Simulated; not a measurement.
A relaxation computed with an electronic-structure code, from input to last step.

```yaml
crystal:
  lattice:
    - [8.3399676603, -1.0e-10, 0.0]
    - [-4.1699838302, -7.2226238605, 0.0]
    - [0.0, 0.0, -10.1201183144]
  atoms:
    - { symbol: Ba, position: [0.0, 0.0, 0.5] }
    - { symbol: Ba, position: [0.0, 0.0, 0.0] }
    - { symbol: Ba, position: [0.5, 0.0, 0.5] }
    - { symbol: Ba, position: [0.5, 0.0, 0.0] }
    - { symbol: Ba, position: [0.0, 0.5, 0.5] }
    - { symbol: Ba, position: [0.0, 0.5, 0.0] }
    - { symbol: Ba, position: [0.5, 0.5, 0.5] }
    - { symbol: Ba, position: [0.5, 0.5, 0.0] }
    - { symbol: Si, position: [0.8333333333, 0.1666666667, 0.25] }
    - { symbol: Si, position: [0.8333333333, 0.1666666667, 0.75] }
    - { symbol: Si, position: [0.3333333333, 0.1666666667, 0.25] }
    - { symbol: Si, position: [0.3333333333, 0.1666666667, 0.75] }
    - { symbol: Si, position: [0.8333333333, 0.6666666667, 0.25] }
    - { symbol: Si, position: [0.8333333333, 0.6666666667, 0.75] }
    - { symbol: Si, position: [0.3333333333, 0.6666666667, 0.25] }
    - { symbol: Si, position: [0.3333333333, 0.6666666667, 0.75] }
    - { symbol: Si, position: [0.1666666667, 0.3333333333, 0.25] }
    - { symbol: Si, position: [0.1666666667, 0.3333333333, 0.75] }
    - { symbol: Si, position: [0.6666666667, 0.3333333333, 0.25] }
    - { symbol: Si, position: [0.6666666667, 0.3333333333, 0.75] }
    - { symbol: Si, position: [0.1666666667, 0.8333333333, 0.25] }
    - { symbol: Si, position: [0.1666666667, 0.8333333333, 0.75] }
    - { symbol: Si, position: [0.6666666667, 0.8333333333, 0.25] }
    - { symbol: Si, position: [0.6666666667, 0.8333333333, 0.75] }
    - { symbol: Ba, position: [-0.0100755949, -0.0010389829, 0.751381404] }
basis:
  ecutwfc: 420
  xc_grid: 2
kpoints:
  mp_grid: { grid: [3, 3, 2], shift: [0.0, 0.0, 0.5] }
hamiltonian:
  xc: pbe
scf:
  occupations: { method: gaussian, width: 0.1 }
output:
  forces: true
  stress: false
  eigenvalues: true
  write_density: true
  write_potential: true
  elf: true
  volumetric_format: npy
relax:
  adjacent_minimum: "off"
  f_tol: 0.02
  max_steps: 60
```

```bash
dft run input.yaml --threads 4 --pin off --max-ram 8192MiB --backend cpu --events-out ev --progress --plain --runs-dir out
```

Computed with an electronic-structure code, DFT PBE, scalar-relativistic, plane waves, PAW.

The cell holds a point defect: Ba interstitial, neutral.

Of 12 frames 8 are shown, positions in Å and forces in eV/Å; the SCF threshold varies from step to step.

```xyz
25
Lattice="8.3400 0.0000 0.0000 -4.1700 -7.2226 0.0000 0.0000 0.0000 -10.1201" Properties=species:S:1:pos:R:3:forces:R:3 pbc="T T T" step=1 free_energy_over_end_meV_per_atom=267.71
Ba    0.0000    0.0000   -5.0601    0.1232   -0.0116    6.9371
Ba    0.0000    0.0000    0.0000    0.1478   -0.0139   -7.6569
Ba    4.1700    0.0000   -5.0601    0.0216    0.0009   -0.0587
Ba    4.1700    0.0000    0.0000    0.0217    0.0009    0.0597
Ba   -2.0850   -3.6113   -5.0601   -0.0034    0.0117   -0.0614
Ba   -2.0850   -3.6113    0.0000   -0.0033    0.0117    0.0625
Ba    2.0850   -3.6113   -5.0601   -0.0009   -0.0142   -0.0607
Ba    2.0850   -3.6113    0.0000   -0.0007   -0.0143    0.0617
Si    6.2550   -1.2038   -2.5300   -0.0134   -0.0120   -0.0006
Si    6.2550   -1.2038   -7.5901   -4.7830   -2.9361    0.0157
Si    2.0850   -1.2038   -2.5300    0.0035   -0.0071    0.0000
Si    2.0850   -1.2038   -7.5901    3.4049   -1.8882    0.0066
Si    4.1700   -4.8151   -2.5300   -0.0017    0.0114   -0.0005
Si    4.1700   -4.8151   -7.5901    0.2132    4.8103    0.0106
Si    0.0000   -4.8151   -2.5300    0.0082    0.0005    0.0020
Si    0.0000   -4.8151   -7.5901    0.0978   -0.0078    0.0067
Si    0.0000   -2.4075   -2.5300   -0.0036   -0.0102   -0.0005
Si    0.0000   -2.4075   -7.5901    0.2015   -4.6246    0.0096
Si    4.1700   -2.4075   -2.5300    0.0085   -0.0021    0.0020
Si    4.1700   -2.4075   -7.5901    0.0980   -0.0110    0.0067
Si   -2.0850   -6.0189   -2.5300    0.0030    0.0083   -0.0001
Si   -2.0850   -6.0189   -7.5901    3.4878    1.9034    0.0068
Si    2.0850   -6.0189   -2.5300   -0.0147    0.0121   -0.0005
Si    2.0850   -6.0189   -7.5901   -4.9021    2.9586    0.0165
Ba   -0.0797    0.0075   -7.6041    1.8863   -0.1770    0.6357
25
Lattice="8.3400 0.0000 0.0000 -4.1700 -7.2226 0.0000 0.0000 0.0000 -10.1201" Properties=species:S:1:pos:R:3:forces:R:3 pbc="T T T" step=3 free_energy_over_end_meV_per_atom=30.10
Ba    0.0107   -0.0010   -4.6830    0.0181   -0.0017    0.6365
Ba    0.0105   -0.0010   -0.3441    0.0175   -0.0016   -0.8133
Ba    4.1735    0.0005   -5.0604   -0.0050   -0.0010    0.0054
Ba    4.1729    0.0005   -0.0050   -0.0028   -0.0010   -0.0051
Ba   -2.0885   -3.6074   -5.0597    0.0074   -0.0071    0.0018
Ba   -2.0888   -3.6076   -0.0057    0.0082   -0.0065   -0.0012
Ba    2.0822   -3.6155   -5.0598    0.0060    0.0073    0.0026
Ba    2.0819   -3.6152   -0.0056    0.0070    0.0063   -0.0021
Si    6.2415   -1.2127   -2.5312   -0.0577   -0.0325    0.0224
Si    6.0284   -1.3346   -7.5946    0.2902    0.1597   -0.0059
Si    2.1023   -1.2126   -2.5315    0.0675   -0.0422    0.0239
Si    2.2895   -1.3200   -7.5940   -0.4302    0.2552   -0.0033
Si    4.1720   -4.7977   -2.5313   -0.0035    0.0727    0.0231
Si    4.1711   -4.5658   -7.5942    0.0093   -0.4087   -0.0047
Si    0.0024   -4.8155   -2.5320   -0.0057    0.0020   -0.0050
Si   -0.0097   -4.8130   -7.5947   -0.1129    0.0067   -0.0125
Si    0.0021   -2.4253   -2.5313   -0.0041   -0.0742    0.0233
Si    0.0016   -2.6538   -7.5941    0.0095    0.4256   -0.0045
Si    4.1723   -2.4076   -2.5320   -0.0053   -0.0010   -0.0050
Si    4.1608   -2.4078   -7.5947   -0.1147    0.0144   -0.0125
Si   -2.0677   -6.0104   -2.5314    0.0665    0.0426    0.0239
Si   -1.8793   -5.9025   -7.5940   -0.4210   -0.2521   -0.0034
Si    2.0715   -6.0103   -2.5312   -0.0568    0.0324    0.0223
Si    1.8569   -5.8872   -7.5947    0.2787   -0.1550   -0.0061
Ba   -0.0502    0.0047   -7.5752    0.4340   -0.0407    0.0993
25
Lattice="8.3400 0.0000 0.0000 -4.1700 -7.2226 0.0000 0.0000 0.0000 -10.1201" Properties=species:S:1:pos:R:3:forces:R:3 pbc="T T T" step=4 free_energy_over_end_meV_per_atom=27.20
Ba    0.0092   -0.0008   -4.4830   -0.0208    0.0019   -0.5256
Ba    0.0003    0.0000   -0.3709   -0.0033    0.0003    0.5149
Ba    4.1710    0.0002   -5.0760   -0.0045    0.0002    0.0010
Ba    4.1725    0.0003   -0.0179   -0.0069    0.0001   -0.0249
Ba   -2.0887   -3.6139   -5.0832    0.0024    0.0084    0.0160
Ba   -2.0895   -3.6128   -0.0106    0.0020    0.0054   -0.0367
Ba    2.0813   -3.6083   -5.0813    0.0031   -0.0091    0.0124
Ba    2.0807   -3.6095   -0.0125    0.0024   -0.0058   -0.0338
Si    6.2124   -1.2299   -2.4981    0.0658    0.0355    0.0155
Si    6.0524   -1.3194   -7.6389   -0.1131   -0.1201    0.0007
Si    2.1290   -1.2300   -2.4926   -0.0609    0.0459    0.0159
Si    2.2766   -1.2896   -7.6414    0.2404   -0.1118   -0.0022
Si    4.1691   -4.7643   -2.4956   -0.0043   -0.0718    0.0158
Si    4.1549   -4.5879   -7.6394   -0.0619    0.1377   -0.0014
Si    0.0002   -4.8148   -2.5500   -0.0002    0.0014   -0.0946
Si   -0.0137   -4.8173   -7.6618    0.0307    0.0079   -0.0870
Si   -0.0015   -2.4585   -2.4950   -0.0024    0.0718    0.0159
Si   -0.0084   -2.6322   -7.6397   -0.0677   -0.1447   -0.0016
Si    4.1703   -2.4078   -2.5500    0.0006   -0.0013   -0.0946
Si    4.1545   -2.4026   -7.6618    0.0352   -0.0144   -0.0870
Si   -2.0412   -5.9922   -2.4929   -0.0594   -0.0465    0.0160
Si   -1.8895   -5.9347   -7.6411    0.2161    0.1046   -0.0022
Si    2.0424   -5.9930   -2.4984    0.0670   -0.0355    0.0153
Si    1.8841   -5.9004   -7.6389   -0.1267    0.1281    0.0011
Ba   -0.0084    0.0008   -7.4342   -0.1333    0.0117    0.3505
25
Lattice="8.3400 0.0000 0.0000 -4.1700 -7.2226 0.0000 0.0000 0.0000 -10.1201" Properties=species:S:1:pos:R:3:forces:R:3 pbc="T T T" step=6 free_energy_over_end_meV_per_atom=13.21
Ba   -0.0088    0.0006   -4.2402    0.0112   -0.0020    0.2286
Ba   -0.0082    0.0008   -0.0884    0.0174   -0.0012   -0.1232
Ba    4.1712    0.0001   -5.1108    0.0295    0.0008   -0.0010
Ba    4.1738    0.0002   -0.0792    0.0091    0.0003   -0.0277
Ba   -2.0913   -3.6195   -5.1146   -0.0170   -0.0104   -0.0151
Ba   -2.0927   -3.6195   -0.0779   -0.0079   -0.0082   -0.0185
Ba    2.0784   -3.6025   -5.1135   -0.0162    0.0107   -0.0117
Ba    2.0773   -3.6028   -0.0782   -0.0073    0.0081   -0.0204
Si    6.2100   -1.2300   -2.4007   -0.0192   -0.0168    0.1016
Si    6.0803   -1.3420   -7.6929    0.0564   -0.0725    0.1188
Si    2.1249   -1.2265   -2.3986   -0.0035    0.0063    0.0907
Si    2.3114   -1.2699   -7.6918   -0.0839    0.1039    0.1282
Si    4.1638   -4.7654   -2.4007   -0.0002    0.0085    0.0897
Si    4.1085   -4.5945   -7.6996   -0.0342   -0.0684    0.1162
Si   -0.0046   -4.8144   -2.7234    0.0092   -0.0034   -0.2232
Si   -0.0004   -4.8123   -7.9242    0.0585   -0.0125   -0.3262
Si   -0.0063   -2.4568   -2.4003   -0.0005   -0.0057    0.0885
Si   -0.0541   -2.6276   -7.6997   -0.0509    0.0823    0.1174
Si    4.1656   -2.4076   -2.7233    0.0079    0.0025   -0.2231
Si    4.1710   -2.4094   -7.9241    0.0544    0.0003   -0.3262
Si   -2.0451   -5.9955   -2.3990   -0.0027   -0.0064    0.0888
Si   -1.8582   -5.9562   -7.6943   -0.0831   -0.0976    0.1254
Si    2.0402   -5.9922   -2.4006   -0.0215    0.0171    0.1046
Si    1.9106   -5.8760   -7.6901    0.0425    0.0672    0.1206
Ba    0.0029    0.0002   -7.0391    0.0518   -0.0028   -0.2028
25
Lattice="8.3400 0.0000 0.0000 -4.1700 -7.2226 0.0000 0.0000 0.0000 -10.1201" Properties=species:S:1:pos:R:3:forces:R:3 pbc="T T T" step=7 free_energy_over_end_meV_per_atom=5.53
Ba   -0.0114    0.0004   -4.1395   -0.0338    0.0015    0.2736
Ba   -0.0067    0.0007   -0.0243    0.0099   -0.0011   -0.0619
Ba    4.1845    0.0002   -5.1235    0.0383    0.0008   -0.0917
Ba    4.1784    0.0002   -0.1058   -0.0229   -0.0007    0.0609
Ba   -2.0989   -3.6285   -5.1310   -0.0227   -0.0216   -0.1067
Ba   -2.0970   -3.6263   -0.1056    0.0163    0.0081    0.0617
Ba    2.0710   -3.5934   -5.1290   -0.0219    0.0221   -0.1038
Ba    2.0731   -3.5960   -0.1055    0.0154   -0.0073    0.0618
Si    6.1984   -1.2369   -2.3367   -0.0554   -0.0422    0.0226
Si    6.0914   -1.3655   -7.6656   -0.1028   -0.0890    0.1398
Si    2.1318   -1.2301   -2.3411    0.0591   -0.0285    0.0249
Si    2.3283   -1.2543   -7.6627    0.1253   -0.0747    0.1231
Si    4.1606   -4.7546   -2.3433   -0.0049    0.0614    0.0210
Si    4.0847   -4.5923   -7.6773    0.0179    0.1386    0.1370
Si   -0.0067   -4.8145   -2.8643    0.0120   -0.0052   -0.0862
Si    0.0038   -4.8121   -8.1212    0.0211   -0.0184   -0.1436
Si   -0.0095   -2.4672   -2.3433   -0.0059   -0.0616    0.0219
Si   -0.0792   -2.6299   -7.6772    0.0014   -0.1363    0.1364
Si    4.1633   -2.4072   -2.8642    0.0095    0.0040   -0.0863
Si    4.1751   -2.4102   -8.1210    0.0116    0.0140   -0.1438
Si   -2.0381   -5.9917   -2.3425    0.0575    0.0280    0.0237
Si   -1.8421   -5.9712   -7.6671    0.1197    0.0764    0.1250
Si    2.0285   -5.9852   -2.3352   -0.0569    0.0423    0.0227
Si    1.9214   -5.8528   -7.6610   -0.1150    0.0820    0.1384
Ba    0.0155   -0.0005   -6.9172   -0.0731    0.0076   -0.5714
25
Lattice="8.3400 0.0000 0.0000 -4.1700 -7.2226 0.0000 0.0000 0.0000 -10.1201" Properties=species:S:1:pos:R:3:forces:R:3 pbc="T T T" step=9 free_energy_over_end_meV_per_atom=0.57
Ba   -0.0233   -0.0013   -4.2903   -0.0007    0.0029    0.0824
Ba   -0.0044    0.0017   -0.1397    0.0006   -0.0055    0.0985
Ba    4.2351    0.0003   -5.0910   -0.0180    0.0012   -0.0183
Ba    4.1705    0.0005   -0.1063    0.0170   -0.0025    0.1308
Ba   -2.1264   -3.6775   -5.0938    0.0084    0.0125   -0.0094
Ba   -2.0928   -3.6280   -0.1019    0.0046    0.0020    0.1200
Ba    2.0425   -3.5425   -5.0931    0.0136   -0.0189   -0.0115
Ba    2.0807   -3.5967   -0.1021   -0.0119    0.0072    0.1221
Si    6.2039   -1.2368   -2.3488    0.0163    0.0191   -0.0216
Si    6.0573   -1.4575   -7.5297    0.0546    0.0405   -0.0461
Si    2.1264   -1.2261   -2.3691   -0.0191   -0.0002   -0.0107
Si    2.4119   -1.2477   -7.5432   -0.0552    0.0325   -0.0310
Si    4.1597   -4.7573   -2.3604    0.0058   -0.0338   -0.0188
Si    4.0429   -4.5139   -7.5343   -0.0036   -0.0621   -0.0431
Si   -0.0023   -4.8168   -2.8901   -0.0140    0.0058   -0.0455
Si    0.0058   -4.8135   -8.2444    0.0057   -0.0054   -0.0166
Si   -0.0101   -2.4652   -2.3574    0.0050    0.0324   -0.0167
Si   -0.1248   -2.7078   -7.5355   -0.0038    0.0560   -0.0457
Si    4.1671   -2.4048   -2.8901   -0.0114   -0.0075   -0.0454
Si    4.1761   -2.4085   -8.2432    0.0021    0.0118   -0.0149
Si   -2.0436   -5.9957   -2.3707   -0.0184   -0.0023   -0.0117
Si   -1.7596   -5.9720   -7.5438   -0.0535   -0.0363   -0.0295
Si    2.0339   -5.9861   -2.3499    0.0163   -0.0193   -0.0218
Si    1.8855   -5.7654   -7.5278    0.0613   -0.0389   -0.0461
Ba    0.0081    0.0000   -7.1488   -0.0012    0.0088   -0.0480
25
Lattice="8.3400 0.0000 0.0000 -4.1700 -7.2226 0.0000 0.0000 0.0000 -10.1201" Properties=species:S:1:pos:R:3:forces:R:3 pbc="T T T" step=10 free_energy_over_end_meV_per_atom=0.07
Ba   -0.0168    0.0000   -4.2546    0.0016    0.0001    0.0222
Ba   -0.0034    0.0007   -0.1083   -0.0028   -0.0015    0.0325
Ba    4.2250    0.0002   -5.1052   -0.0008    0.0004   -0.0229
Ba    4.1777    0.0001   -0.0911   -0.0046    0.0006    0.0241
Ba   -2.1210   -3.6655   -5.1086    0.0013    0.0026   -0.0224
Ba   -2.0935   -3.6264   -0.0894    0.0031    0.0017    0.0254
Ba    2.0490   -3.5566   -5.1082    0.0013   -0.0032   -0.0222
Ba    2.0770   -3.5958   -0.0895    0.0015   -0.0007    0.0251
Si    6.2009   -1.2370   -2.3486    0.0041    0.0015    0.0070
Si    6.0637   -1.4397   -7.5568    0.0021   -0.0131   -0.0097
Si    2.1302   -1.2286   -2.3587   -0.0048    0.0062    0.0082
Si    2.3928   -1.2494   -7.5624    0.0129    0.0062   -0.0079
Si    4.1607   -4.7565   -2.3536   -0.0021   -0.0092    0.0066
Si    4.0524   -4.5282   -7.5620   -0.0093    0.0063   -0.0072
Si   -0.0051   -4.8151   -2.9011    0.0004    0.0018   -0.0151
Si    0.0039   -4.8149   -8.2300   -0.0016    0.0016    0.0128
Si   -0.0093   -2.4657   -2.3533   -0.0016    0.0081    0.0076
Si   -0.1153   -2.6934   -7.5618   -0.0124   -0.0055   -0.0075
Si    4.1650   -2.4072   -2.9011    0.0007   -0.0008   -0.0150
Si    4.1738   -2.4068   -8.2294   -0.0014   -0.0008    0.0126
Si   -2.0398   -5.9933   -2.3585   -0.0047   -0.0071    0.0073
Si   -1.7776   -5.9718   -7.5634    0.0144   -0.0072   -0.0067
Si    2.0308   -5.9855   -2.3487    0.0049   -0.0008    0.0070
Si    1.8928   -5.7830   -7.5565    0.0010    0.0146   -0.0101
Ba    0.0064    0.0007   -7.1046   -0.0031   -0.0020   -0.0517
25
Lattice="8.3400 0.0000 0.0000 -4.1700 -7.2226 0.0000 0.0000 0.0000 -10.1201" Properties=species:S:1:pos:R:3:forces:R:3 pbc="T T T" step=12 free_energy_over_end_meV_per_atom=0.00
Ba   -0.0137   -0.0005   -4.2517    0.0007   -0.0005    0.0149
Ba   -0.0083   -0.0005   -0.1000    0.0120    0.0024   -0.0136
Ba    4.2302    0.0005   -5.1196    0.0090   -0.0016    0.0036
Ba    4.1824    0.0002   -0.0807   -0.0146    0.0031   -0.0091
Ba   -2.1236   -3.6710   -5.1219   -0.0008    0.0051    0.0025
Ba   -2.0945   -3.6258   -0.0793    0.0014   -0.0115   -0.0084
Ba    2.0466   -3.5523   -5.1219   -0.0017   -0.0019    0.0025
Ba    2.0756   -3.5954   -0.0794    0.0037    0.0066   -0.0087
Si    6.2004   -1.2372   -2.3460   -0.0010   -0.0016   -0.0024
Si    6.0690   -1.4487   -7.5624    0.0109   -0.0066    0.0031
Si    2.1308   -1.2284   -2.3506    0.0020    0.0003   -0.0019
Si    2.3971   -1.2410   -7.5660   -0.0039    0.0142    0.0002
Si    4.1600   -4.7575   -2.3469    0.0015    0.0029   -0.0024
Si    4.0449   -4.5274   -7.5648   -0.0117   -0.0109    0.0017
Si   -0.0058   -4.8144   -2.9144    0.0003   -0.0001    0.0100
Si    0.0034   -4.8143   -8.2213   -0.0035   -0.0008   -0.0007
Si   -0.0100   -2.4651   -2.3468    0.0014   -0.0023   -0.0030
Si   -0.1255   -2.6936   -7.5644   -0.0106    0.0120    0.0028
Si    4.1643   -2.4080   -2.9148    0.0004   -0.0002    0.0100
Si    4.1733   -2.4065   -8.2213   -0.0034   -0.0016    0.0005
Si   -2.0393   -5.9942   -2.3505    0.0019    0.0005   -0.0013
Si   -1.7721   -5.9808   -7.5663   -0.0056   -0.0151    0.0000
Si    2.0305   -5.9852   -2.3464   -0.0011    0.0018   -0.0015
Si    1.8990   -5.7728   -7.5633    0.0109    0.0063    0.0030
Ba    0.0054    0.0010   -7.1048    0.0021   -0.0005   -0.0019
```

It took 5.8 min on 4 threads of Arm Neoverse V1 (shared host), peak memory 1.6 GiB.